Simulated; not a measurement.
# Li2Si2O5: further runs on the relaxed cell, part 3 of 4

This session takes Li2Si2O5 and sets out to measure the bulk modulus from energies at several volumes.

DFT PBE, scalar-relativistic, plane waves, PAW. The steps go on from the part before.

### 7 Volume × 1.10

Input file input.yaml:

```yaml
crystal:
  lattice:
    - [3.0437591745, -7.5797996599, 0.0]
    - [3.0437591745, 7.5797996599, 0.0]
    - [0.0, 0.0, 5.0096506503]
  atoms:
    - { symbol: Li, position: [0.9062318809, 0.7910269252, 0.4981956259] }
    - { symbol: Li, position: [0.0937681191, 0.2089730748, 0.4981956259] }
    - { symbol: Li, position: [0.2089730748, 0.0937681191, -0.0018043741] }
    - { symbol: Li, position: [0.7910269252, 0.9062318809, -0.0018043741] }
    - { symbol: Si, position: [0.4938635359, 0.196609087, 0.5106669013] }
    - { symbol: Si, position: [0.5061364641, 0.803390913, 0.5106669013] }
    - { symbol: Si, position: [0.803390913, 0.5061364641, 0.0106669013] }
    - { symbol: Si, position: [0.196609087, 0.4938635359, 0.0106669013] }
    - { symbol: O, position: [0.2425165396, 0.0964862658, 0.5955773552] }
    - { symbol: O, position: [0.7574834604, 0.9035137342, 0.5955773552] }
    - { symbol: O, position: [0.9035137342, 0.7574834604, 0.0955773552] }
    - { symbol: O, position: [0.0964862658, 0.2425165396, 0.0955773552] }
    - { symbol: O, position: [0.7206209491, 0.4456465167, 0.6854682751] }
    - { symbol: O, position: [0.2793790509, 0.5543534833, 0.6854682751] }
    - { symbol: O, position: [0.5543534833, 0.2793790509, 0.1854682751] }
    - { symbol: O, position: [0.4456465167, 0.7206209491, 0.1854682751] }
    - { symbol: O, position: [0.5, 0.0, 0.558023685] }
    - { symbol: O, position: [0.0, 0.5, 0.058023685] }
basis:
  ecutwfc: 420
kpoints:
  mp_grid: { grid: [4, 4, 6] }
hamiltonian:
  xc: pbe
scf:
  occupations: { method: gaussian, width: 0.02 }
output:
  forces: true
  stress: true
  eigenvalues: true
relax:
  adjacent_minimum: "off"
  f_tol: 0.01
  max_steps: 30
  cell: { stress_tol: 0.1, fix: [volume] }
```

Command:

```sh
dft run input.yaml --threads 8 --pin off --max-ram 22528MiB --backend cpu --events-out ev --progress --plain --runs-dir out
```

Output:

```text
Warning: RAYON_NUM_THREADS=8 ignored (pool sized by the plan → 8); use --threads N
Engine: dft, aarch64-unknown-linux-gnu
Pseudopotentials: kind: paw
Pseudopotential: Li, paw, valence charge 3, recommended cutoff 420 eV (normal), Li.paw
Pseudopotential: Si, paw, valence charge 4, recommended cutoff 420 eV (normal), Si.paw
Pseudopotential: O, paw, valence charge 6, recommended cutoff 420 eV (normal), O.paw
Functional definition: PBE
  parameter kappa = 0.804
  parameter beta = 0.06672455060314922
  exchange = pbe_x(kappa = kappa, mu = beta*pi^2/3)
  correlation = pbe_c(beta = beta)
Crystal: 18 atoms, lattice volume = 231.156 Å³
Basis set: ecut = 420 eV, 4503 PW (Γ), exchange–correlation on 120×120×72 points (8 copies of the dense FFT grid, shifted against one another)
Bands: 62, of which v1, the nominal top of the filled ones, is band 44 counted from 1 (43 counted from 0)
Symmetry: 4 space group operations
Space group: Ccc2 (ITA 37), of the structure as read, at distance tolerance 6.1e-5 Å
k-points: 28 of 96 (time reversal used)
Non-local potential: Li, projectors of the file, l = 0: 3, l = 1: 2, l = 2: 1
Non-local potential: Si, projectors of the file, l = 0: 2, l = 1: 2, l = 2: 2
Non-local potential: O, projectors of the file, l = 0: 2, l = 1: 2, l = 2: 1
PAW form: soft (Blöchl's): semilocal exchange-correlation on the pseudo side does not see the compensation charge
PAW one-centre angular grid: Li, 110 points (default); XC on 64 Gauss nodes
PAW one-centre angular grid: Si, 110 points (default); XC on 64 Gauss nodes
PAW one-centre angular grid: O, 110 points (default); XC on 64 Gauss nodes
Initial density: superposition of atomic densities (neutral atoms: chi_scale 0, normalization atom), corrected by the library's trained network
Initial wavefunctions: pseudopotential atomic-orbital guess
Functional: x = pbe(κ = 0.804, μ = 0.2195149727645171), c = pbe(β = 0.06672455060314922)
SCF iter   1: F=—  HF=-9058.411128 eV  |F-HF|=—  |Δ(HF+E_count)|=         —  Δρ=1.45e-3  dr2=5.86e-3  ethr=1.77e-3  ⟨swp⟩=6.2  Hψ=7880  notcnv=0  defer=122
preconditioner: auto → Resta (q_TF=auto, 2.323 Å⁻¹)  ε∞=3.0  [insulator: Δε(μ)=4.740 eV  Ē_g=15.586 eV  σ=0.020 eV  W_gap=1.00  n_scr=48 (ndim 8)  ℏωp=21.8 eV  f_vac=0.139  D(μ)=0.00/eV (n_scr^D=0)  ε∞_Penn≈3.0]
SCF iter   2: F=—  HF=-9058.414837 eV  |F-HF|=—  |Δ(HF+E_count)|=   3.71e-3  Δρ=8.97e-4  dr2=1.19e-3  ethr=6.66e-6  ⟨swp⟩=2.2  Hψ=3098  notcnv=0  defer=324
SCF iter   3: F=—  HF=-9058.415392 eV  |F-HF|=—  |Δ(HF+E_count)|=   5.55e-4  Δρ=3.55e-4  dr2=3.56e-4  ethr=1.36e-6  ⟨swp⟩=2.0  Hψ=2266  notcnv=0  defer=324
SCF iter   4: F=—  HF=-9058.415715 eV  |F-HF|=—  |Δ(HF+E_count)|=   3.23e-4  Δρ=8.79e-5  dr2=2.12e-5  ethr=4.05e-7  ⟨swp⟩=2.0  Hψ=2314  notcnv=0  defer=324
SCF iter   5: F=—  HF=-9058.415889 eV  |F-HF|=—  |Δ(HF+E_count)|=   1.74e-4  Δρ=4.30e-5  dr2=5.11e-6  ethr=2.41e-8  ⟨swp⟩=2.0  Hψ=2644  notcnv=0  defer=324
SCF iter   6: F=—  HF=-9058.415892 eV  |F-HF|=—  |Δ(HF+E_count)|=   3.45e-6  Δρ=3.61e-5  dr2=2.25e-6  ethr=5.81e-9  ⟨swp⟩=2.0  Hψ=2532  notcnv=0  defer=324
SCF iter   7: F=-9058.415892 eV  HF=-9058.415892 eV  |F-HF|=7.90e-8  |Δ(HF+E_count)|=   2.23e-7  Δρ=5.33e-6  dr2=7.01e-8  ethr=1.14e-10  ⟨swp⟩=12.6  Hψ=9960  notcnv=0
SCF 1 converged in 7 iterations: F = -9058.415892 eV  dr2 = 7.01e-8
relax step   1: F+E_penalty+E_count = -9058.41589187 eV  Δ(F+E_penalty+E_count) = +0.000e0 eV  max|allowed force component| = 4.267e-1 eV/Å  Δτ_max = 0.0000 Å  P = -8.190 GPa  Ω = 231.156 Å³  fix = [volume]  reactions: volume -8.190 GPa  (7 SCF iters, dr2 threshold 1.00e-7 eV, accepted)
Basis set: ecut = 420 eV, 4511 PW (Γ), exchange–correlation on 120×120×72 points (8 copies of the dense FFT grid, shifted against one another)
Initial density: handed on by an earlier stage of this run
Initial wavefunctions: those handed on with the density
iter 1 solved again at ethr=9.16e-6 eV; its pass at ethr=3.10e-3 eV (dr2=8.06e-3 eV) is discarded
SCF iter   1: F=—  HF=-9058.456548 eV  |F-HF|=—  |Δ(HF+E_count)|=         —  Δρ=2.12e-3  dr2=8.18e-3  ethr=9.16e-6  ⟨swp⟩=4.2  Hψ=7178  notcnv=0
preconditioner: auto → Resta (q_TF=auto, 2.323 Å⁻¹)  ε∞=2.9  [insulator: Δε(μ)=4.812 eV  Ē_g=15.647 eV  σ=0.020 eV  W_gap=1.00  n_scr=48 (ndim 8)  ℏωp=21.8 eV  f_vac=0.139  D(μ)=0.00/eV (n_scr^D=0)  ε∞_Penn≈2.9]
SCF iter   2: F=—  HF=-9058.454379 eV  |F-HF|=—  |Δ(HF+E_count)|=   2.17e-3  Δρ=9.33e-4  dr2=1.62e-3  ethr=9.16e-6  ⟨swp⟩=3.1  Hψ=3167  notcnv=0
SCF iter   3: F=—  HF=-9058.454222 eV  |F-HF|=—  |Δ(HF+E_count)|=   1.57e-4  Δρ=3.45e-4  dr2=2.07e-4  ethr=1.84e-6  ⟨swp⟩=2.0  Hψ=2576  notcnv=0
SCF iter   4: F=—  HF=-9058.454187 eV  |F-HF|=—  |Δ(HF+E_count)|=   3.57e-5  Δρ=9.05e-5  dr2=1.60e-5  ethr=2.35e-7  ⟨swp⟩=2.0  Hψ=2445  notcnv=0
SCF iter   5: F=—  HF=-9058.454191 eV  |F-HF|=—  |Δ(HF+E_count)|=   4.67e-6  Δρ=5.73e-5  dr2=6.22e-6  ethr=1.82e-8  ⟨swp⟩=2.0  Hψ=2688  notcnv=0
SCF iter   6: F=-9058.454191 eV  HF=-9058.454190 eV  |F-HF|=2.58e-7  |Δ(HF+E_count)|=   1.03e-6  Δρ=1.10e-5  dr2=2.35e-7  ethr=2.05e-9  ⟨swp⟩=7.4  Hψ=8779  notcnv=0
SCF 2 converged in 6 iterations: F = -9058.454191 eV  dr2 = 2.35e-7
relax step   2: F+E_penalty+E_count = -9058.45419056 eV  Δ(F+E_penalty+E_count) = -3.830e-2 eV  max|allowed force component| = 2.195e-1 eV/Å  Δτ_max = 0.0134 Å  P = -7.317 GPa  Ω = 231.156 Å³  energy of the carried Pulay correction = +9.370e-15 eV  fix = [volume]  reactions: volume -7.317 GPa  (6 SCF iters, dr2 threshold 1.80e-6 eV, accepted)
Basis set: ecut = 420 eV, 4495 PW (Γ), exchange–correlation on 120×120×72 points (8 copies of the dense FFT grid, shifted against one another)
iter 1 solved again at ethr=2.62e-5 eV; its pass at ethr=3.10e-3 eV (dr2=2.31e-2 eV) is discarded
SCF iter   1: F=—  HF=-9058.488452 eV  |F-HF|=—  |Δ(HF+E_count)|=         —  Δρ=3.58e-3  dr2=2.39e-2  ethr=2.62e-5  ⟨swp⟩=4.9  Hψ=7997  notcnv=0
preconditioner: auto → Resta (q_TF=auto, 2.323 Å⁻¹)  ε∞=2.9  [insulator: Δε(μ)=4.858 eV  Ē_g=15.729 eV  σ=0.020 eV  W_gap=1.00  n_scr=48 (ndim 8)  ℏωp=21.8 eV  f_vac=0.140  D(μ)=0.00/eV (n_scr^D=0)  ε∞_Penn≈2.9]
SCF iter   2: F=—  HF=-9058.481952 eV  |F-HF|=—  |Δ(HF+E_count)|=   6.50e-3  Δρ=1.54e-3  dr2=4.70e-3  ethr=2.62e-5  ⟨swp⟩=3.5  Hψ=3125  notcnv=0
SCF iter   3: F=—  HF=-9058.480888 eV  |F-HF|=—  |Δ(HF+E_count)|=   1.06e-3  Δρ=5.77e-4  dr2=5.61e-4  ethr=5.34e-6  ⟨swp⟩=2.4  Hψ=2785  notcnv=0
SCF iter   4: F=—  HF=-9058.481002 eV  |F-HF|=—  |Δ(HF+E_count)|=   1.13e-4  Δρ=1.40e-4  dr2=4.43e-5  ethr=6.37e-7  ⟨swp⟩=2.0  Hψ=2600  notcnv=0
SCF iter   5: F=—  HF=-9058.481015 eV  |F-HF|=—  |Δ(HF+E_count)|=   1.34e-5  Δρ=6.85e-5  dr2=8.58e-6  ethr=5.03e-8  ⟨swp⟩=2.0  Hψ=2446  notcnv=0
SCF iter   6: F=-9058.481015 eV  HF=-9058.481014 eV  |F-HF|=5.14e-7  |Δ(HF+E_count)|=   8.32e-7  Δρ=1.90e-5  dr2=7.18e-7  ethr=2.05e-9  ⟨swp⟩=9.1  Hψ=8569  notcnv=0
SCF 3 converged in 6 iterations: F = -9058.481015 eV  dr2 = 7.18e-7
relax step   3: F+E_penalty+E_count = -9058.48101469 eV  Δ(F+E_penalty+E_count) = -2.682e-2 eV  max|allowed force component| = 5.513e-2 eV/Å  Δτ_max = 0.0287 Å  P = -5.839 GPa  Ω = 231.156 Å³  energy of the carried Pulay correction = +4.805e-16 eV  fix = [volume]  reactions: volume -5.839 GPa  (6 SCF iters, dr2 threshold 1.80e-6 eV, accepted)
[... 11 lines left out ...]
relax step   4: F+E_penalty+E_count = -9058.48267333 eV  Δ(F+E_penalty+E_count) = -1.659e-3 eV  max|allowed force component| = 1.104e-1 eV/Å  Δτ_max = 0.0219 Å  P = -5.622 GPa  Ω = 231.156 Å³  energy of the carried Pulay correction = +4.805e-16 eV  fix = [volume]  reactions: volume -5.622 GPa  (7 SCF iters, dr2 threshold 1.90e-7 eV, accepted)
[... 9 lines left out ...]
relax step   5: F+E_penalty+E_count = -9058.48445494 eV  Δ(F+E_penalty+E_count) = -1.782e-3 eV  max|allowed force component| = 4.299e-2 eV/Å  Δτ_max = 0.0113 Å  P = -5.604 GPa  Ω = 231.156 Å³  energy of the carried Pulay correction = +4.805e-16 eV  fix = [volume]  reactions: volume -5.604 GPa  (6 SCF iters, dr2 threshold 7.62e-7 eV, accepted)
[... 10 lines left out ...]
relax step   6: F+E_penalty+E_count = -9058.48556866 eV  Δ(F+E_penalty+E_count) = -1.114e-3 eV  max|allowed force component| = 1.223e-2 eV/Å  Δτ_max = 0.0074 Å  P = -5.594 GPa  Ω = 231.156 Å³  energy of the carried Pulay correction = +2.403e-16 eV  fix = [volume]  reactions: volume -5.594 GPa  (6 SCF iters, dr2 threshold 1.16e-7 eV, accepted)
[... 8 lines left out ...]
relax step   7: F+E_penalty+E_count = -9058.48562706 eV  Δ(F+E_penalty+E_count) = -5.840e-5 eV  max|allowed force component| = 3.209e-3 eV/Å  Δτ_max = 0.0019 Å  P = -5.598 GPa  Ω = 231.156 Å³  energy of the carried Pulay correction = +4.805e-16 eV  fix = [volume]  reactions: volume -5.598 GPa  (5 SCF iters, dr2 threshold 9.35e-9 eV, accepted)
Initial wavefunctions: pseudopotential atomic-orbital guess (no wavefunctions were taken with the density)
iter 1 solved again at ethr=3.24e-7 eV; its pass at ethr=3.10e-3 eV (dr2=2.85e-4 eV) is discarded
SCF iter   1: F=—  HF=-9058.485130 eV  |F-HF|=—  |Δ(HF+E_count)|=         —  Δρ=5.46e-5  dr2=3.70e-7  ethr=3.24e-7  ⟨swp⟩=5.1  Hψ=13030  notcnv=0
preconditioner: auto → Resta (q_TF=auto, 2.323 Å⁻¹)  ε∞=2.9  [insulator: Δε(μ)=4.867 eV  Ē_g=15.722 eV  σ=0.020 eV  W_gap=1.00  n_scr=48 (ndim 8)  ℏωp=21.8 eV  f_vac=0.143  D(μ)=0.00/eV (n_scr^D=0)  ε∞_Penn≈2.9]
SCF iter   2: F=—  HF=-9058.485458 eV  |F-HF|=—  |Δ(HF+E_count)|=   3.28e-4  Δρ=2.77e-5  dr2=1.00e-7  ethr=4.21e-10  ⟨swp⟩=2.9  Hψ=3556  notcnv=0
SCF iter   3: F=—  HF=-9058.485513 eV  |F-HF|=—  |Δ(HF+E_count)|=   5.44e-5  Δρ=5.90e-6  dr2=4.36e-8  ethr=1.14e-10  ⟨swp⟩=2.0  Hψ=2766  notcnv=0
SCF iter   4: F=-9058.485513 eV  HF=-9058.485513 eV  |F-HF|=6.38e-9  |Δ(HF+E_count)|=   6.73e-7  Δρ=8.14e-7  dr2=6.74e-10  ethr=1.00e-12  ⟨swp⟩=5.5  Hψ=7837  notcnv=0
SCF 8 converged in 4 iterations: F = -9058.485513 eV  dr2 = 6.74e-10
relax step   8: F+E_penalty+E_count = -9058.48551328 eV  Δ(F+E_penalty+E_count) = +1.138e-4 eV  max|allowed force component| = 3.226e-3 eV/Å  Δτ_max = 0.0000 Å  P = -5.598 GPa  Ω = 231.156 Å³  fix = [volume]  reactions: volume -5.598 GPa  stress off target by 2.64e-2 GPa on what of the cell is left free  SCF on the basis re-selected at this cell (its energy is not comparable with the rows above)  (4 SCF iters)
basis re-selected at this cell: Δ(F+E_penalty+E_count) = +1.138e-4 eV, ΔP = +0.000 GPa vs the last step (what re-selecting the basis moved, of the pressure what is left beyond the Pulay correction that the steps carried, after the strain that the cell walked since its last selection, with what the two solves' SCF thresholds leave and, on support functions, any second-order correction that the steps lacked; it is no measure of the basis error at this ecutwfc). This SCF's stress stands 2.64e-2 GPa from its target on what of the cell is left free (relax.cell.stress_tol is 1.00e-1 GPa) and its largest allowed force component is 3.23e-3 eV/Å (relax.f_tol is 1.00e-2 eV/Å): within both
SCF converged after 4 iterations
Free energy (F): -9058.485513 eV
Harris-Foulkes:  -9058.485513 eV  (|F-HF|=6.38e-9)
Internal energy: -9058.485513 eV  (E = F + TS)
E sigma→0 (E₀):  -9058.485513 eV
Fermi energy:    4.184496 eV
--- Per-component energies (eV) ---
  E_band       = -698.482601
  E_kinetic    = 2036.285116
  E_local      = -5526.093261  (includes V_loc(G=0)·N_el)
  E_nonlocal   = 440.576135
  E_hartree    = 1984.326141
  E_xc         = -1008.175678
  E_vxc        = -1192.610521  (∫ρ·V_xc dr)
  E_paw        = -3722.205060  (= ΣΔE_a)
  E_vpaw       = -425.319152  (= ΣTr[D̂ρ^β])
  E_aug_tail   = 0.025370  (compensation charges beyond the density's cutoff)
  E_ewald      = -3263.224275
  E_smearing   = -0.000000  (= −TS)
  E_closure    = 0.000000  (closes the sum)
  Σ components = -9058.485513   (vs F -9058.485513, Δ=0.00e0)
--- Forces (eV/Å), atoms counted from 1 ---
  atom   1  Li     0.00021731     0.00070606    -0.00115142
  atom   2  Li    -0.00021731    -0.00070606    -0.00115142
  atom   3  Li    -0.00021731     0.00070606    -0.00115142
  atom   4  Li     0.00021731    -0.00070606    -0.00115142
  atom   5  Si     0.00192906     0.00171299     0.00321387
  atom   6  Si    -0.00192906    -0.00171299     0.00321387
  atom   7  Si    -0.00192906     0.00171299     0.00321387
  atom   8  Si     0.00192906    -0.00171299     0.00321387
  atom   9  O      0.00102808    -0.00055492     0.00228203
  atom  10  O     -0.00102808     0.00055492     0.00228203
  atom  11  O     -0.00102808    -0.00055492     0.00228203
  atom  12  O      0.00102808     0.00055492     0.00228203
  atom  13  O     -0.00241659    -0.00097148    -0.00274301
  atom  14  O      0.00241659     0.00097148    -0.00274301
  atom  15  O      0.00241659    -0.00097148    -0.00274301
  atom  16  O     -0.00241659     0.00097148    -0.00274301
  atom  17  O      0.00000000    -0.00000000    -0.00322925
  atom  18  O      0.00000000    -0.00000000    -0.00322925
  max |Σ_I F_I| component: 5.26e-5 eV/Å
--- Stress (GPa, compression-positive) ---
       -5.589738       0.000000      -0.000000
        0.000000      -5.624377      -0.000000
       -0.000000      -0.000000      -5.579827
  P = ⅓ Tr σ = -5.5980 GPa (-55.980 kbar)
--- Band table (eV; the first three rows and the last of 28) ---
  k-point 0: bands = ["-40.8650", "-40.8509", "-40.8343", "-40.8332", "-17.3632", "-16.9570", "-16.2683", "-15.7610", "-15.7455", "-15.7156", "-14.5146", "-14.4036", "-14.3630", "-14.3309", "-6.8433", "-5.8223", "-5.1969", "-3.8692", "-3.7119", "-3.5825", "-2.1955", "-2.1425", "-1.7940", "-1.6400", "-1.2812", "-0.8934", "-0.8520", "-0.7033", "-0.6669", "-0.0920", "-0.0343", "0.0034", "0.0361", "0.2560", "0.4316", "0.4521", "0.9065", "1.0499", "1.0959", "1.1344", "1.3217", "1.3464", "1.4172", "1.6552", "6.6180", "9.1325", "10.2157", "10.3073", "10.4608", "10.4691", "10.8368", "10.8871", "11.0418", "11.2466", "11.4574", "11.5374", "11.7084", "12.1435", "12.7481", "12.8817", "13.0940", "13.2820"]
  k-point 1: bands = ["-40.8640", "-40.8518", "-40.8343", "-40.8333", "-17.3007", "-16.8905", "-16.3567", "-15.8498", "-15.7556", "-15.7173", "-14.4921", "-14.4004", "-14.3643", "-14.3387", "-6.7236", "-5.6702", "-5.3043", "-3.8776", "-3.8070", "-3.5831", "-2.1570", "-2.0223", "-1.7419", "-1.6286", "-1.2838", "-0.9562", "-0.9237", "-0.6897", "-0.6791", "-0.2289", "0.0006", "0.0329", "0.1013", "0.1992", "0.3562", "0.4107", "0.9005", "0.9702", "1.0763", "1.0939", "1.3295", "1.3877", "1.4738", "1.6827", "6.9209", "9.1924", "10.1998", "10.2201", "10.3694", "10.4272", "10.5489", "10.7504", "10.8026", "11.5024", "11.5707", "11.6591", "11.8138", "12.2189", "12.4816", "12.8664", "13.1942", "13.3472"]
  k-point 2: bands = ["-40.8614", "-40.8544", "-40.8340", "-40.8335", "-17.1238", "-16.7014", "-16.5833", "-16.1090", "-15.7440", "-15.7227", "-14.4446", "-14.3915", "-14.3697", "-14.3616", "-6.4088", "-5.5977", "-5.2723", "-4.2701", "-3.6751", "-3.5757", "-2.0059", "-1.7925", "-1.6114", "-1.5478", "-1.2765", "-1.0680", "-1.0464", "-0.8589", "-0.7493", "-0.6580", "0.0135", "0.0546", "0.2152", "0.2426", "0.2990", "0.3546", "0.8360", "0.9155", "1.0008", "1.0289", "1.3758", "1.4329", "1.5998", "1.7236", "7.6768", "9.4050", "9.6043", "10.0740", "10.0894", "10.1585", "10.4198", "10.6538", "10.7387", "11.2928", "11.7710", "11.8072", "12.2745", "12.3414", "12.5084", "12.8876", "13.0842", "13.1855"]
  k-point 27: bands = ["-40.8579", "-40.8579", "-40.8338", "-40.8338", "-16.8582", "-16.8582", "-16.4332", "-16.4332", "-15.7295", "-15.7295", "-14.4515", "-14.4515", "-14.3221", "-14.3221", "-6.0443", "-6.0443", "-4.7098", "-4.7098", "-3.6014", "-3.6014", "-1.7719", "-1.7719", "-1.5808", "-1.5808", "-1.1017", "-1.1017", "-0.9391", "-0.9391", "-0.6113", "-0.6113", "-0.3863", "-0.3863", "0.0465", "0.0465", "0.4749", "0.4749", "0.8281", "0.8281", "0.9978", "0.9978", "1.5868", "1.5868", "1.6185", "1.6185", "8.9488", "8.9488", "9.3216", "9.3216", "10.4405", "10.4405", "10.5515", "10.5515", "10.7814", "10.7814", "11.5820", "11.5820", "12.2808", "12.2808", "12.6429", "12.6429", "13.2880", "13.2880"]
--- Relaxed structure (7 steps of the walk, 7 accepted, 1 SCFs on fresh bases) ---
  F+E_penalty+E_count = -9058.48551328 eV   max|allowed force component| = 3.226e-3 eV/Å   (the final SCF, on the basis selected at the relaxed cell)
  cell:  # Å, volume = 231.1561 Å³
    - [3.052022041988233, -7.550772862342679, 0.0]
    - [3.052022041988233, 7.550772862342679, 0.0]
    - [0.0, 0.0, 5.015293850508043]
  atoms:
    - { symbol: Li, position: [0.9075684850371795, 0.7927626128883514, 0.49304301371095766] }
    - { symbol: Li, position: [0.09243151496282043, 0.20723738711164863, 0.49304301371095766] }
    - { symbol: Li, position: [0.20723738711164863, 0.09243151496282043, -0.006956986289042263] }
    - { symbol: Li, position: [0.7927626128883514, 0.9075684850371795, -0.006956986289042263] }
    - { symbol: Si, position: [0.4951270556500186, 0.19669861623556775, 0.512838758098639] }
    - { symbol: Si, position: [0.5048729443499814, 0.8033013837644322, 0.512838758098639] }
    - { symbol: Si, position: [0.8033013837644322, 0.5048729443499814, 0.012838758098639007] }
    - { symbol: Si, position: [0.19669861623556775, 0.4951270556500186, 0.012838758098639007] }
    - { symbol: O, position: [0.24428961501271845, 0.09647694546524949, 0.5914116250265912] }
    - { symbol: O, position: [0.7557103849872817, 0.9035230545347506, 0.5914116250265912] }
    - { symbol: O, position: [0.9035230545347506, 0.7557103849872817, 0.09141162502659113] }
    - { symbol: O, position: [0.09647694546524949, 0.24428961501271845, 0.09141162502659113] }
    - { symbol: O, position: [0.7144018256534207, 0.43820420415133865, 0.6939642531294662] }
    - { symbol: O, position: [0.2855981743465792, 0.5617957958486614, 0.6939642531294662] }
    - { symbol: O, position: [0.5617957958486614, 0.2855981743465792, 0.19396425312946625] }
    - { symbol: O, position: [0.43820420415133865, 0.7144018256534207, 0.19396425312946625] }
    - { symbol: O, position: [0.5, 2.7755575615628914e-17, 0.5553247000686917] }
    - { symbol: O, position: [2.7755575615628914e-17, 0.5, 0.05532470006869175] }
```

It took 50 s on 8 threads of Arm Neoverse V1, shared host; peak memory 1.1 GiB.

Step by step:

```csv
step,energy from step 1 (eV/cell),largest force component (eV/Å),pressure (GPa),volume (Å³)
1,0.0000,0.4267,-8.19,231.16
2,-0.0383,0.2195,-7.32,231.16
3,-0.0651,0.0551,-5.84,231.16
4,-0.0668,0.1104,-5.62,231.16
5,-0.0686,0.0430,-5.60,231.16
6,-0.0697,0.0122,-5.59,231.16
7,-0.0697,0.0032,-5.60,231.16
8,-0.0696,0.0032,-5.60,231.16
```

Step 1 is the start. Step 8 repeats the geometry before it on a plane-wave basis chosen anew for that cell, so its energy need not be comparable with the rows above.

Lengths and angles in the start's conventional setting:

|  | before | after | change |
| --- | --- | --- | --- |
| a (Å) | 6.088 | 6.104 | +0.3 % |
| b (Å) | 15.160 | 15.102 | -0.4 % |
| c (Å) | 5.010 | 5.015 | +0.1 % |
| volume (Å³/atom) | 12.84 | 12.84 | 0.0 % |
| shortest distance (Å) | 1.625 | 1.611 | -0.8 % |
| space group (0.01 Å) | Ccc2 | Ccc2 | same |

The run keeps the 4 symmetry operations of the start, so it could not have lowered the symmetry.

(Part 3 of 4 ends here.)
